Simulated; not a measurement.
# SnS2 (Berndtite-2T) (P-3m1): notebook

One crystal, SnS2 (Berndtite-2T), is run at these levels: LDA; tasks: single point, equation of state.

Everything below comes from runs of the program. Logs are shortened: lines on timing, memory, paths and dates and some standing lists are left out, and cuts for length are marked.

## (1) The crystal as given

Symmetry: P-3m1, No. 164, trigonal system. Conventional cell: a = 3.639 Å, b = 3.639 Å, c = 5.868 Å, α = 90.00°, β = 90.00°, γ = 120.00°. Around Sn (site symmetry -3m) lie 6 S at 2.56 Å. S (site symmetry 3m) has 3 Sn at 2.56 Å as nearest neighbours.

## (2) Single point, LDA, 21.09 Å³/atom (volume scaled by 0.94)

Input file input.yaml:

```yaml
crystal:
  lattice:
    - [3.5647138496, 0.0, 0.0]
    - [-1.7823569248, 3.087132751, 0.0]
    - [0.0, 0.0, 5.7482112859]
  atoms:
    - { symbol: Sn, position: [0.0, 0.0, 0.0] }
    - { symbol: S, position: [0.6666666667, 0.3333333333, 0.75] }
    - { symbol: S, position: [0.3333333333, 0.6666666667, 0.25] }
kpoints:
  mp_grid: { grid: [8, 8, 5] }
scf:
  occupations: { method: fermi_dirac, width: 0.05 }
hamiltonian:
  xc: lda
  pseudopotentials: { kind: all_electron, lapw: { basis_error: 0.002 } }
output:
  forces: true
  stress: true
  eigenvalues: true
```

Potentials or basis: all-electron LAPW, scalar-relativistic.

The run is started by

```sh
$ dft run input.yaml --threads 2 --pin off --max-ram 6144MiB --backend cpu --events-out ev --progress --plain --runs-dir out
```

The log of the run:

```text
Warning: RAYON_NUM_THREADS=2 ignored (pool sized by the plan → 2); use --threads N
LAPW: plane waves up to 7.759 Å⁻¹, error target 2.0e-3 eV per atom; small_component_spin mean_spin; S in spheres of 1.090 Å, 14 of its electrons in bands, Dirac shells []; Sn in spheres of 1.421 Å, 22 of its electrons in bands, Dirac shells [] (how accurate: hamiltonian.pseudopotentials.lapw.basis_error, Limitations)
Engine: dft, aarch64-unknown-linux-gnu
Pseudopotentials: kind: all_electron
Pseudopotential: Sn, LAPW, valence charge 22, lapw/all_electron/scalar/gaussian/Sn, Koelling and Harmon's equation, gaussian nucleus
Pseudopotential: S, LAPW, valence charge 14, lapw/all_electron/scalar/gaussian/S, Koelling and Harmon's equation, gaussian nucleus
Functional definition: SPW92
  exchange = slater_x
  correlation = pw_c
Crystal: 3 atoms, lattice volume = 63.258 Å³
Basis set: ecut = 229.3402472961781 eV, 525 PW (Γ), exchange–correlation at level 2
Bands: 30, of which v1, the nominal top of the filled ones, is band 25 counted from 1 (24 counted from 0)
Symmetry: 12 space group operations
Space group: P-3m1 (ITA 164), of the structure as read, at distance tolerance 4.0e-5 Å
k-points: 40 of 320
Non-local potential: Sn, projectors of the file, none
Non-local potential: S, projectors of the file, none
Initial density: superposition of atomic densities (chi_scale 0.1, normalization cell, long waves kept (reshape's long-wave potential 0.14 eV rms))
Initial wavefunctions: plane waves of lowest kinetic energy (no species holds an atomic orbital)
Functional: x = slater, c = lda
iter 1 solved again at ethr=2.60e-3 eV; its pass at ethr=1.00e-1 eV (dr2=1.30e0 eV) is discarded
SCF iter   1: F=—  HF=-189607.062899 eV  |F-HF|=—  |Δ(HF+E_count)|=         —  Δρ=3.78e-2  dr2=1.30e0  ethr=2.60e-3  ⟨swp⟩=2.0  Hψ=8274  notcnv=0
preconditioner: auto → Resta (q_TF=auto, 2.623 Å⁻¹)  ε∞=3.1  [insulator: Δε(μ)=1.986 eV  Ē_g=16.409 eV  σ=0.050 eV  W_gap=1.00  n_scr=22 (ndim 8)  ℏωp=23.8 eV  f_vac=0.059  D(μ)=0.00/eV (n_scr^D=0)  ε∞_Penn≈3.1]
SCF iter   2: F=—  HF=-189606.573627 eV  |F-HF|=—  |Δ(HF+E_count)|=   4.89e-1  Δρ=1.58e-2  dr2=1.78e-1  ethr=2.60e-3  ⟨swp⟩=3.0  Hψ=3542  notcnv=0
SCF iter   3: F=—  HF=-189606.526064 eV  |F-HF|=—  |Δ(HF+E_count)|=   4.76e-2  Δρ=7.05e-3  dr2=3.54e-2  ethr=3.56e-4  ⟨swp⟩=2.0  Hψ=3440  notcnv=0
iter 4 solved again at ethr=2.67e-6 eV; its pass at ethr=7.08e-5 eV (dr2=1.33e-3 eV) is discarded
SCF iter   4: F=—  HF=-189606.519888 eV  |F-HF|=—  |Δ(HF+E_count)|=         —  Δρ=1.38e-3  dr2=1.31e-3  ethr=2.67e-6  ⟨swp⟩=2.0  Hψ=5848  notcnv=0
the basis was enlarged: its passes take 1.9 MiB over the memory plan, 2 of 2 planned eigensolver slots
SCF iter   5: F=—  HF=-189606.519266 eV  |F-HF|=—  |Δ(HF+E_count)|=   6.23e-4  Δρ=3.22e-4  dr2=6.47e-5  ethr=2.63e-6  ⟨swp⟩=2.2  Hψ=3253  notcnv=0
SCF iter   6: F=—  HF=-189606.519254 eV  |F-HF|=—  |Δ(HF+E_count)|=   1.17e-5  Δρ=1.27e-4  dr2=9.85e-6  ethr=1.29e-7  ⟨swp⟩=2.0  Hψ=3240  notcnv=0
SCF iter   7: F=—  HF=-189606.519259 eV  |F-HF|=—  |Δ(HF+E_count)|=   5.42e-6  Δρ=2.65e-5  dr2=5.22e-7  ethr=1.97e-8  ⟨swp⟩=2.5  Hψ=3262  notcnv=0
SCF iter   8: F=-189606.519260 eV  HF=-189606.519260 eV  |F-HF|=1.66e-9  |Δ(HF+E_count)|=   4.22e-7  Δρ=6.26e-6  dr2=3.30e-8  ethr=1.04e-9  ⟨swp⟩=3.0  Hψ=3379  notcnv=0
SCF 1 converged in 8 iterations: F = -189606.519260 eV  dr2 = 3.30e-8
SCF converged after 8 iterations
Free energy (F): -189606.519260 eV
Harris-Foulkes:  -189606.519260 eV  (|F-HF|=1.66e-9)
Internal energy: -189606.519260 eV  (E = F + TS)
E sigma→0 (E₀):  -189606.519260 eV
Entropy (-TS):   -0.000000 eV (-0.000 meV/atom)
Fermi energy:    9.810273 eV
--- Per-component energies (eV) ---
  E_band       = -3205.511964
  E_kinetic    = 198327.662531
  E_xc         = -5682.958651
  E_electrostatic = -382251.223140  (all electrons and nuclei)
  E_smearing   = -0.000000  (= −TS)
  E_closure    = 0.000000  (closes the sum)
  E_atoms      = -189591.549317  (free atoms, spherical and without spin; not in F)
  Σ components = -189606.519260   (vs F -189606.519260, Δ=0.00e0)
  Basis errors (estimates in eV, not in F): energy 8.3e-4 per atom: plane waves 8.0e-4 (4.8e-4 summed), levels above the bands 7.4e-63, relativity 4.4e-9, radial functions 3.3e-5, core shells 2.8e-8; eigenvalues (radial functions only) 5.0e-6; not estimated: angular momenta, meshes, grids; target (lapw.basis_error) 2.0e-3; muffin-tin radii S 1.090 Å, Sn 1.421 Å
--- Forces (eV/Å), atoms counted from 1 ---
  atom   1  Sn     0.00000000    -0.00000000     0.00000000
  atom   2  S     -0.00000000     0.00000000    -0.65760838
  atom   3  S      0.00000000    -0.00000000     0.65760838
  max |Σ_I F_I| component: 6.47e-32 eV/Å
--- Stress (GPa, compression-positive) ---
        5.402871       0.000000       0.000000
        0.000000       5.402871       0.000000
        0.000000      -0.000000       4.776512
  P = ⅓ Tr σ = 5.1941 GPa (51.941 kbar)
--- Band table (eV; the first three rows and the last of 40) ---
  k-point 0: bands = ["-194.4086", "-194.4086", "-140.1164", "-140.1164", "-140.1164", "-140.1164", "-140.0745", "-140.0745", "-119.3576", "-75.2952", "-75.2952", "-75.2854", "-11.8758", "-11.8758", "-11.8097", "-11.7738", "-11.7738", "-5.3147", "-2.9109", "3.1316", "8.3593", "8.3593", "8.7014", "8.7014", "9.1049", "11.2365", "12.5955", "14.4987", "14.4987", "17.9163"]
  k-point 1: bands = ["-194.4086", "-194.4086", "-140.1164", "-140.1164", "-140.1164", "-140.1164", "-140.0745", "-140.0745", "-119.3576", "-75.2952", "-75.2952", "-75.2854", "-11.8758", "-11.8758", "-11.8096", "-11.7738", "-11.7738", "-5.2561", "-3.0632", "3.5110", "8.2904", "8.3196", "8.3196", "8.7628", "8.7628", "11.7882", "12.6413", "14.3899", "14.3899", "17.9499"]
  k-point 2: bands = ["-194.4086", "-194.4086", "-140.1164", "-140.1164", "-140.1164", "-140.1164", "-140.0745", "-140.0745", "-119.3576", "-75.2952", "-75.2952", "-75.2854", "-11.8758", "-11.8758", "-11.8094", "-11.7739", "-11.7739", "-5.1467", "-3.3119", "4.3167", "7.0822", "8.2723", "8.2723", "8.8463", "8.8463", "12.3680", "12.7165", "14.2247", "14.2247", "17.8511"]
  k-point 39: bands = ["-194.4086", "-194.4086", "-140.1164", "-140.1164", "-140.1164", "-140.1164", "-140.0745", "-140.0745", "-119.3576", "-75.2960", "-75.2958", "-75.2853", "-11.9364", "-11.8831", "-11.7925", "-11.7585", "-11.7365", "-2.5875", "-2.2770", "1.5518", "4.3873", "4.7712", "5.5723", "8.4039", "8.6921", "12.0685", "14.4405", "14.6626", "16.1672", "16.8683"]
```

Wall time 7.7 s (2 threads of Arm Neoverse V1, shared host); peak memory 0.34 GiB.

Results:

- Free energy: -189606.5193 eV
- Pressure: 5.2 GPa
- Largest force: 0.658 eV/Å
- Band gap on the k mesh: 1.41 eV, indirect (least direct gap 1.92 eV)

Caveat: spin-orbit coupling is left out, which moves the levels of the heavy elements; an odd mesh through Γ misses points on the zone boundary, where band edges often lie.

## (3) Single point, LDA, 21.53 Å³/atom (volume scaled by 0.96)

Edit input.yaml of step 2 so:

```diff
@@ -2,5 +2,5 @@
   lattice:
-    - [3.5647138496, 0.0, 0.0]
-    - [-1.7823569248, 3.087132751, 0.0]
-    - [0.0, 0.0, 5.7482112859]
+    - [3.5898182954, 0.0, 0.0]
+    - [-1.7949091477, 3.1088738388, 0.0]
+    - [0.0, 0.0, 5.7886929809]
   atoms:
```

Potentials or basis: all-electron LAPW, scalar-relativistic.

The run is started by

```sh
$ dft run input.yaml --threads 2 --pin off --max-ram 6144MiB --backend cpu --events-out ev --progress --plain --runs-dir out
```

Run time: 7.4 s. Hardware: 2 threads of Arm Neoverse V1, shared host; peak memory 0.33 GiB.

It converged, with:

| Quantity | Value |
| --- | --- |
| Free energy | -189606.5536 eV |
| Pressure | 3.0 GPa |
| Largest force | 0.420 eV/Å |
| Band gap on the k mesh | 1.37 eV, indirect (least direct gap 1.87 eV) |

Caveat: spin-orbit coupling is left out, which moves the levels of the heavy elements; an odd mesh through Γ misses points on the zone boundary, where band edges often lie.

## (4) Single point, LDA, 21.98 Å³/atom (volume scaled by 0.98)

Edit input.yaml of step 3 so:

```diff
@@ -2,5 +2,5 @@
   lattice:
-    - [3.5898182954, 0.0, 0.0]
-    - [-1.7949091477, 3.1088738388, 0.0]
-    - [0.0, 0.0, 5.7886929809]
+    - [3.6145764453, 0.0, 0.0]
+    - [-1.8072882227, 3.1303150256, 0.0]
+    - [0.0, 0.0, 5.828616263]
   atoms:
```

The run is started by

```sh
$ dft run input.yaml --threads 2 --pin off --max-ram 6144MiB --backend cpu --events-out ev --progress --plain --runs-dir out
```

It took 7.4 s on 2 threads of Arm Neoverse V1, shared host; peak memory 0.33 GiB.

It converged, with:

```
Free energy            : -189606.5705 eV
Pressure               : 1.1 GPa
Largest force          : 0.202 eV/Å
Band gap on the k mesh : 1.33 eV, indirect (least direct gap 1.82 eV)
```

Caveat: spin-orbit coupling is left out, which moves the levels of the heavy elements; an odd mesh through Γ misses points on the zone boundary, where band edges often lie.

## (5) Single point, LDA, 22.43 Å³/atom

Edit input.yaml of step 4 so:

```diff
@@ -2,5 +2,5 @@
   lattice:
-    - [3.6145764453, 0.0, 0.0]
-    - [-1.8072882227, 3.1303150256, 0.0]
-    - [0.0, 0.0, 5.828616263]
+    - [3.639, 0.0, 0.0]
+    - [-1.8195, 3.1514664444, 0.0]
+    - [0.0, 0.0, 5.868]
   atoms:
```

The run is started by

```sh
$ dft run input.yaml --threads 2 --pin off --max-ram 6144MiB --backend cpu --events-out ev --progress --plain --runs-dir out
```

Wall time 7.5 s (2 threads of Arm Neoverse V1, shared host); peak memory 0.33 GiB.

Results (log left out):

```yaml
Free_energy: -189606.5719 eV
Pressure: -0.7 GPa
Band_gap_on_the_k_mesh: 1.28 eV, indirect (least direct gap 1.73 eV)
```

Caveat: spin-orbit coupling is left out, which moves the levels of the heavy elements; an odd mesh through Γ misses points on the zone boundary, where band edges often lie.

## (6) Single point, LDA, 22.88 Å³/atom (volume scaled by 1.02)

Edit input.yaml of step 5 so:

```diff
@@ -2,5 +2,5 @@
   lattice:
-    - [3.639, 0.0, 0.0]
-    - [-1.8195, 3.1514664444, 0.0]
-    - [0.0, 0.0, 5.868]
+    - [3.6631000401, 0.0, 0.0]
+    - [-1.83155002, 3.1723376913, 0.0]
+    - [0.0, 0.0, 5.9068620597]
   atoms:
```

Potentials or basis: all-electron LAPW, scalar-relativistic.

The run is started by

```sh
$ dft run input.yaml --threads 2 --pin off --max-ram 6144MiB --backend cpu --events-out ev --progress --plain --runs-dir out
```

Wall time 7.3 s (2 threads of Arm Neoverse V1, shared host); peak memory 0.33 GiB.

Results (log left out):

```yaml
Free_energy: -189606.5596 eV
Pressure: -2.2 GPa
Largest_force: 0.183 eV/Å
Band_gap_on_the_k_mesh: 1.24 eV, indirect (least direct gap 1.61 eV)
```

Caveat: spin-orbit coupling is left out, which moves the levels of the heavy elements; an odd mesh through Γ misses points on the zone boundary, where band edges often lie.

## (7) Single point, LDA, 23.33 Å³/atom (volume scaled by 1.04)

Edit input.yaml of step 6 so:

```diff
@@ -2,5 +2,5 @@
   lattice:
-    - [3.6631000401, 0.0, 0.0]
-    - [-1.83155002, 3.1723376913, 0.0]
-    - [0.0, 0.0, 5.9068620597]
+    - [3.6868870705, 0.0, 0.0]
+    - [-1.8434435353, 3.192937864, 0.0]
+    - [0.0, 0.0, 5.9452193816]
   atoms:
```

The run is started by

```sh
$ dft run input.yaml --threads 2 --pin off --max-ram 6144MiB --backend cpu --events-out ev --progress --plain --runs-dir out
```

Run time: 7.3 s. Hardware: 2 threads of Arm Neoverse V1, shared host; peak memory 0.33 GiB.

Results (log left out):

| Quantity | Value |
| --- | --- |
| Free energy | -189606.5349 eV |
| Pressure | -3.6 GPa |
| Largest force | 0.353 eV/Å |
| Band gap on the k mesh | 1.20 eV, indirect (least direct gap 1.51 eV) |

Caveat: spin-orbit coupling is left out, which moves the levels of the heavy elements; an odd mesh through Γ misses points on the zone boundary, where band edges often lie.

## (8) Single point, LDA, 23.78 Å³/atom (volume scaled by 1.06)

Edit input.yaml of step 7 so:

```diff
@@ -2,5 +2,5 @@
   lattice:
-    - [3.6868870705, 0.0, 0.0]
-    - [-1.8434435353, 3.192937864, 0.0]
-    - [0.0, 0.0, 5.9452193816]
+    - [3.7103710608, 0.0, 0.0]
+    - [-1.8551855304, 3.2132755961, 0.0]
+    - [0.0, 0.0, 5.983088042]
   atoms:
```

The run is started by

```sh
$ dft run input.yaml --threads 2 --pin off --max-ram 6144MiB --backend cpu --events-out ev --progress --plain --runs-dir out
```

Run time: 7.3 s. Hardware: 2 threads of Arm Neoverse V1, shared host; peak memory 0.33 GiB.

The run converged. Its results:

```yaml
Free_energy: -189606.4994 eV
Pressure: -4.8 GPa
Largest_force: 0.509 eV/Å
Band_gap_on_the_k_mesh: 1.16 eV, indirect (least direct gap 1.41 eV)
```

Caveat: spin-orbit coupling is left out, which moves the levels of the heavy elements; an odd mesh through Γ misses points on the zone boundary, where band edges often lie.

## (9) Equation of state, LDA

Potentials or basis: all-electron LAPW, scalar-relativistic.

This step only gathers the single runs of the series.

Results:

```yaml
Equilibrium_volume: 22.25 Å³/atom
Bulk_modulus_at_fixed_shape_and_positions: 85 GPa
Pressure_derivative_of_the_bulk_modulus: 4.8
```

Energy against volume, from the lowest point:
| volume (Å³/atom) | energy (meV/atom) |
| --- | --- |
| 21.086 | 17.56 |
| 21.535 | 6.10 |
| 21.983 | 0.47 |
| 22.432 | 0.00 |
| 22.880 | 4.12 |
| 23.329 | 12.34 |
| 23.778 | 24.19 |

Caveat: the cell was scaled at fixed shape and fractional positions, which overstates the stiffness of a crystal with free parameters, most of all of layers and chains.
